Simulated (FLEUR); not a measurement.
# CoPd (R-3m) in FLEUR: a series of runs

One crystal, CoPd, is run at these levels: SCAN; tasks: equation of state.

Program: FLEUR MaX-R8.1 (later development tree). These are calculated values, not measurements. Logs are shortened: lines on timing, memory, paths and dates and some standing lists are left out, and cuts for length are marked.

**1. The undisturbed crystal**

It takes space group R-3m (No. 166, trigonal). Conventional cell: a = 2.692 Å, b = 2.692 Å, c = 12.882 Å, α = 90.00°, β = 90.00°, γ = 120.00°. Around Pd (site symmetry -3m) lie 6 Co at 2.65 Å and 6 Pd at 2.69 Å. Co (site symmetry -3m) is surrounded by 6 Pd at 2.65 Å and 6 Co at 2.69 Å.

The cell comes from a database or a generator and needn't be the stable form of this composition.

**2. Equation of state, SCAN, collinear spin, ferromagnetic start, 12.66 Å³/atom (volume scaled by 0.94)**

inp.xml

```xml
<?xml version="1.0" encoding="UTF-8" standalone="no"?>
<fleurInput fleurInputVersion="0.39">
   <comment>
      CoPd                                                                                                
   </comment>
   <calculationSetup>
      <cutoffs Kmax="4.73" Gmax="14.7" GmaxXC="14.7" numbands="0"/>
      <scfLoop itmax="80" minDistance="0.0001" maxIterBroyd="30" imix="Anderson" alpha="0.05" precondParam="0.0" spinf="2.0" sdNocoIR="T"/>
      <coreElectrons ctail="F" frcor="F" kcrel="0" coretail_lmax="0"/>
      <xcFunctional name="LibXC" relativisticCorrections="F">
         <LibXCName exchange="mgga_x_scan" correlation="mgga_c_scan"/>
         <AuxGGA exchange="117" correlation="130"/>
      </xcFunctional>
      <magnetism jspins="2"/>
      <soc l_soc="F" theta="0.0" phi="0.0" spav="F"/>
      <expertModes spex="0" secvar="F"/>
      <geometryOptimization l_f="F" forcealpha="1.0" forcemix="BFGS" epsdisp="0.00001" epsforce="0.00001"/>
      <ldaU l_linMix="F" mixParam="0.05" spinf="1.0"/>
   </calculationSetup>
   <cell>
      <bzIntegration valenceElectrons="35.0" mode="hist" fermiSmearingEnergy="0.00183747">
         <kPointListSelection listName="default-1"/>
         <!-- k-points included here -->
         <xi:include xmlns:xi="http://www.w3.org/2001/XInclude" href="kpts.xml"> </xi:include>
      </bzIntegration>
      <!-- symmetry operations included here -->
      <xi:include xmlns:xi="http://www.w3.org/2001/XInclude" href="sym.xml"> </xi:include>
      <bulkLattice scale="0.9795861087">
         <bravaisMatrix>
            <row-1>    2.5434448726257783     1.4684585818867464     8.1143316344144960</row-1>
            <row-2>   -2.5434448726257783     1.4684585818867464     8.1143316344144960</row-2>
            <row-3>    0.0000000000000000    -2.9369171637734928     8.1143316344144960</row-3>
         </bravaisMatrix>
      </bulkLattice>
   </cell>
[... 16 lines left out ...]
         <lo type="SCLO" l="3" n="4" eDeriv="2"/>
      </species>
      <species name="Cobalt (Co2.000" element="Co" atomicNumber="27">
         <mtSphere radius="2.07" gridPoints="705" logIncrement="0.017"/>
         <atomicCutoffs lmax="9" lnonsphr="9"/>
         <electronConfig flipSpins="F">
            <coreConfig>(1s1/2) (2s1/2) (2p1/2) (2p3/2)</coreConfig>
            <valenceConfig>(3s1/2) (3p1/2) (3p3/2) (4s1/2) (3d3/2) (3d5/2)</valenceConfig>
            <stateOccupation state="(3d3/2)" spinUp="1.5" spinDown="1.3"/>
            <stateOccupation state="(3d5/2)" spinUp="3.0" spinDown="1.2"/>
         </electronConfig>
         <energyParameters s="4" p="4" d="3" f="4"/>
         <lo type="SCLO" l="0" n="3" eDeriv="0"/>
         <lo type="SCLO" l="1" n="3" eDeriv="0"/>
         <lo type="SCLO" l="1" n="3" eDeriv="1"/>
         <lo type="SCLO" l="2" n="3" eDeriv="2"/>
         <lo type="SCLO" l="3" n="4" eDeriv="2"/>
      </species>
   </atomSpecies>
   <atomGroups>
      <atomGroup species="Palladium (Pd)">
         <relPos label="                   1">1.000/2.000 1.000/2.000 1.000/2.000</relPos>
         <force calculate="T" relaxXYZ="TTT"/>
      </atomGroup>
      <atomGroup species="Cobalt (Co2.000">
         <relPos label="                   2">.0000000000 .0000000000 .0000000000</relPos>
         <force calculate="T" relaxXYZ="TTT"/>
      </atomGroup>
   </atomGroups>
   <output dos="F" band="F" slice="F">
      <checks vchk="F" cdinf="F"/>
      <bandDOS minEnergy="-.5*Htr" maxEnergy="0.5*Htr" sigma="0.015" storeEVData="T"/>
      <vacuumDOS vacdos="F" integ="F" star="F" nstars="0" locx1="0.0" locy1="0.0" locx2="0.0" locy2="0.0" nstm="0" tworkf="0.0"/>
      <unfoldingBand unfoldBand="F" supercellX="1" supercellY="1" supercellZ="1"/>
      <plotting iplot="0" polar="F">
         <plot TwoD="T" vec1="  1.0  0.0  0.0" vec2="  0.0  1.0  0.0" vec3="  0.0  0.0  1.0" zero="  0.0  0.0  0.0" file="plot"/>
      </plotting>
      <chargeDensitySlicing numkpt="0" minEigenval="0.0" maxEigenval="0.0" nnne="0" pallst="F"/>
      <specialOutput eonly="F"/>
      <moessbauerParams electricFieldGradient="T" isomerShift="T" coreHyperfine="T" valenceHyperfine="T"/>
      <magneticCircularDichroism mcd="F" energyLo="-10.0" energyUp="0.0"/>
   </output>
  <!-- We include the file relax.xml here to enable relaxations (see documentation) -->
  <xi:include xmlns:xi="http://www.w3.org/2001/XInclude" href="relax.xml"> <xi:fallback/> </xi:include>
</fleurInput>
```

Potentials or basis: all-electron, FLAPW.

Launch:

```bash
$ inpgen -f crystal.txt -profile fastHighL
$ # inp.xml edited to the form shown
$ fleur_MPI
```

What it wrote:

```text
Welcome to FLEUR        (www.flapw.de)
      MaX-Release 8.1          (www.max-centre.eu)
 func_ids         267         263         267         263
 MetaGGA potential functional detected - V_tau will be computed
 Auxiliary Potential for radial basis: exchange=         117  correlation=         130
The functional 'SCAN exchange of Sun, Ruzsinszky, and Perdew' is an exchange functional, it belongs to the 'MGGA' family and is defined in the reference(s):
[1] J. Sun, A. Ruzsinszky, and J. P. Perdew.,  Phys. Rev. Lett. 115, 036402 (2015)
The functional 'SCAN correlation of Sun, Ruzsinszky, and Perdew' is a correlation functional, it belongs to the 'MGGA' family and is defined in the reference(s):
[1] J. Sun, A. Ruzsinszky, and J. P. Perdew.,  Phys. Rev. Lett. 115, 036402 (2015)
 Using same functional for VXC and EXC

 ========== k-point set info ==========
 Selected k-point list: default-1
 k-point list type: mesh
 11 x 11 x 11
 Number of k points: 146

 ------------Calculation Setup---------------------------
 Number of MPI-tasks      :            1
 Number of PE/node        :            1
 Number of OMP-threads    :            1
 Most efficient MPI parallelization for:
           1           2          73         146
 Additional eigenvalue parallelization possible
 Number of basis functions:          393
 Approximate size of matrices (H+S) per k-point:         0.002 GB
 --------------------------------------------------------
The functional 'Hammer, Hansen, and Norskov' is an exchange functional, it belongs to the 'GGA' family and is defined in the reference(s):
[1] B. Hammer, L. B. Hansen, and J. K. Nørskov.,  Phys. Rev. B 59, 7413 (1999)
The functional 'Perdew, Burke & Ernzerhof' is a correlation functional, it belongs to the 'GGA' family and is defined in the reference(s):
[1] J. P. Perdew, K. Burke, and M. Ernzerhof.,  Phys. Rev. Lett. 77, 3865 (1996)
[2] J. P. Perdew, K. Burke, and M. Ernzerhof.,  Phys. Rev. Lett. 78, 1396 (1997)
 Using same functional for VXC and EXC
 Using auxiliary GGA potential for the first iteration of MetaGGA calculation.
 Reset of history
 Reset of history
 Iteration:     1   Distance:      64.54810767 me/bohr^3
The functional 'Hammer, Hansen, and Norskov' is an exchange functional, it belongs to the 'GGA' family and is defined in the reference(s):
[1] B. Hammer, L. B. Hansen, and J. K. Nørskov.,  Phys. Rev. B 59, 7413 (1999)
The functional 'Perdew, Burke & Ernzerhof' is a correlation functional, it belongs to the 'GGA' family and is defined in the reference(s):
[1] J. P. Perdew, K. Burke, and M. Ernzerhof.,  Phys. Rev. Lett. 77, 3865 (1996)
[2] J. P. Perdew, K. Burke, and M. Ernzerhof.,  Phys. Rev. Lett. 78, 1396 (1997)
 Using same functional for VXC and EXC
 Iteration:     2   Distance:      35.65107978 me/bohr^3
The functional 'Hammer, Hansen, and Norskov' is an exchange functional, it belongs to the 'GGA' family and is defined in the reference(s):
[1] B. Hammer, L. B. Hansen, and J. K. Nørskov.,  Phys. Rev. B 59, 7413 (1999)
The functional 'Perdew, Burke & Ernzerhof' is a correlation functional, it belongs to the 'GGA' family and is defined in the reference(s):
[1] J. P. Perdew, K. Burke, and M. Ernzerhof.,  Phys. Rev. Lett. 77, 3865 (1996)
[2] J. P. Perdew, K. Burke, and M. Ernzerhof.,  Phys. Rev. Lett. 78, 1396 (1997)
 Using same functional for VXC and EXC
 Iteration:     3   Distance:      33.63620275 me/bohr^3
The functional 'Hammer, Hansen, and Norskov' is an exchange functional, it belongs to the 'GGA' family and is defined in the reference(s):
[1] B. Hammer, L. B. Hansen, and J. K. Nørskov.,  Phys. Rev. B 59, 7413 (1999)
The functional 'Perdew, Burke & Ernzerhof' is a correlation functional, it belongs to the 'GGA' family and is defined in the reference(s):
[1] J. P. Perdew, K. Burke, and M. Ernzerhof.,  Phys. Rev. Lett. 77, 3865 (1996)
[2] J. P. Perdew, K. Burke, and M. Ernzerhof.,  Phys. Rev. Lett. 78, 1396 (1997)
 Using same functional for VXC and EXC
 Iteration:     4   Distance:      13.05115216 me/bohr^3
The functional 'Hammer, Hansen, and Norskov' is an exchange functional, it belongs to the 'GGA' family and is defined in the reference(s):
[1] B. Hammer, L. B. Hansen, and J. K. Nørskov.,  Phys. Rev. B 59, 7413 (1999)
The functional 'Perdew, Burke & Ernzerhof' is a correlation functional, it belongs to the 'GGA' family and is defined in the reference(s):
[1] J. P. Perdew, K. Burke, and M. Ernzerhof.,  Phys. Rev. Lett. 77, 3865 (1996)
[2] J. P. Perdew, K. Burke, and M. Ernzerhof.,  Phys. Rev. Lett. 78, 1396 (1997)
 Using same functional for VXC and EXC
 Iteration:     5   Distance:       9.30591396 me/bohr^3
The functional 'Hammer, Hansen, and Norskov' is an exchange functional, it belongs to the 'GGA' family and is defined in the reference(s):
[1] B. Hammer, L. B. Hansen, and J. K. Nørskov.,  Phys. Rev. B 59, 7413 (1999)
The functional 'Perdew, Burke & Ernzerhof' is a correlation functional, it belongs to the 'GGA' family and is defined in the reference(s):
[1] J. P. Perdew, K. Burke, and M. Ernzerhof.,  Phys. Rev. Lett. 77, 3865 (1996)
[2] J. P. Perdew, K. Burke, and M. Ernzerhof.,  Phys. Rev. Lett. 78, 1396 (1997)
 Using same functional for VXC and EXC
 Iteration:     6   Distance:       2.79522644 me/bohr^3
The functional 'Hammer, Hansen, and Norskov' is an exchange functional, it belongs to the 'GGA' family and is defined in the reference(s):
[1] B. Hammer, L. B. Hansen, and J. K. Nørskov.,  Phys. Rev. B 59, 7413 (1999)
The functional 'Perdew, Burke & Ernzerhof' is a correlation functional, it belongs to the 'GGA' family and is defined in the reference(s):
[1] J. P. Perdew, K. Burke, and M. Ernzerhof.,  Phys. Rev. Lett. 77, 3865 (1996)
[2] J. P. Perdew, K. Burke, and M. Ernzerhof.,  Phys. Rev. Lett. 78, 1396 (1997)
 Using same functional for VXC and EXC
[... 229 lines left out ...]
[2] J. P. Perdew, K. Burke, and M. Ernzerhof.,  Phys. Rev. Lett. 78, 1396 (1997)
 Using same functional for VXC and EXC
 Iteration:    40   Distance:       0.00169429 me/bohr^3
The functional 'Hammer, Hansen, and Norskov' is an exchange functional, it belongs to the 'GGA' family and is defined in the reference(s):
[1] B. Hammer, L. B. Hansen, and J. K. Nørskov.,  Phys. Rev. B 59, 7413 (1999)
The functional 'Perdew, Burke & Ernzerhof' is a correlation functional, it belongs to the 'GGA' family and is defined in the reference(s):
[1] J. P. Perdew, K. Burke, and M. Ernzerhof.,  Phys. Rev. Lett. 77, 3865 (1996)
[2] J. P. Perdew, K. Burke, and M. Ernzerhof.,  Phys. Rev. Lett. 78, 1396 (1997)
 Using same functional for VXC and EXC
 Iteration:    41   Distance:       0.00023934 me/bohr^3
The functional 'Hammer, Hansen, and Norskov' is an exchange functional, it belongs to the 'GGA' family and is defined in the reference(s):
[1] B. Hammer, L. B. Hansen, and J. K. Nørskov.,  Phys. Rev. B 59, 7413 (1999)
The functional 'Perdew, Burke & Ernzerhof' is a correlation functional, it belongs to the 'GGA' family and is defined in the reference(s):
[1] J. P. Perdew, K. Burke, and M. Ernzerhof.,  Phys. Rev. Lett. 77, 3865 (1996)
[2] J. P. Perdew, K. Burke, and M. Ernzerhof.,  Phys. Rev. Lett. 78, 1396 (1997)
 Using same functional for VXC and EXC
 Iteration:    42   Distance:       0.00032811 me/bohr^3
The functional 'Hammer, Hansen, and Norskov' is an exchange functional, it belongs to the 'GGA' family and is defined in the reference(s):
[1] B. Hammer, L. B. Hansen, and J. K. Nørskov.,  Phys. Rev. B 59, 7413 (1999)
The functional 'Perdew, Burke & Ernzerhof' is a correlation functional, it belongs to the 'GGA' family and is defined in the reference(s):
[1] J. P. Perdew, K. Burke, and M. Ernzerhof.,  Phys. Rev. Lett. 77, 3865 (1996)
[2] J. P. Perdew, K. Burke, and M. Ernzerhof.,  Phys. Rev. Lett. 78, 1396 (1997)
 Using same functional for VXC and EXC
 Iteration:    43   Distance:       0.00010163 me/bohr^3
The functional 'Hammer, Hansen, and Norskov' is an exchange functional, it belongs to the 'GGA' family and is defined in the reference(s):
[1] B. Hammer, L. B. Hansen, and J. K. Nørskov.,  Phys. Rev. B 59, 7413 (1999)
The functional 'Perdew, Burke & Ernzerhof' is a correlation functional, it belongs to the 'GGA' family and is defined in the reference(s):
[1] J. P. Perdew, K. Burke, and M. Ernzerhof.,  Phys. Rev. Lett. 77, 3865 (1996)
[2] J. P. Perdew, K. Burke, and M. Ernzerhof.,  Phys. Rev. Lett. 78, 1396 (1997)
 Using same functional for VXC and EXC
 Iteration:    44   Distance:       0.00004802 me/bohr^3

 ********************************************************************
 Run finished successfully
 Stop message:
   all done
 ********************************************************************
```

Wall time 19 min (1 thread of Arm Neoverse V2, shared host); peak memory 0.18 GiB.

Results:

```
Free energy                                           : -175277.5244 eV
Band gap on the k mesh                                : none (metal or under the smearing width)
Net moment                                            : 2.21 μB per cell
Site moments                                          : Pd +0.27; Co +2.13 μB
Valence electrons inside the program's atomic spheres : Pd 16.37; Co 15.30 (radii Pd 2.28, Co 2.07 bohr)
```

Caveat: the meta-GGA is that of a development version, with a GGA for the radial functions and cores and without core tails.

**3. Equation of state, SCAN, collinear spin, ferromagnetic start, 12.93 Å³/atom (volume scaled by 0.96)**

Changes to inp.xml since step 2:

```diff
@@ -27,3 +27,3 @@
       <xi:include xmlns:xi="http://www.w3.org/2001/XInclude" href="sym.xml"> </xi:include>
-      <bulkLattice scale="0.9795861087">
+      <bulkLattice scale="0.9864848297">
          <bravaisMatrix>
```

Potentials or basis: all-electron, FLAPW.

Launch:

```bash
$ inpgen -f crystal.txt -profile fastHighL
$ # inp.xml edited to the form shown
$ fleur_MPI
```

Wall time 18 min (1 thread of Arm Neoverse V2, shared host); peak memory 0.18 GiB.

The run converged. Its results:

```
Free energy                                           : -175277.5324 eV
Band gap on the k mesh                                : none (metal or under the smearing width)
Net moment                                            : 2.21 μB per cell
Site moments                                          : Pd +0.26; Co +2.15 μB
Valence electrons inside the program's atomic spheres : Pd 16.34; Co 15.28 (radii Pd 2.28, Co 2.07 bohr)
```

Caveat: the meta-GGA is that of a development version, with a GGA for the radial functions and cores and without core tails.
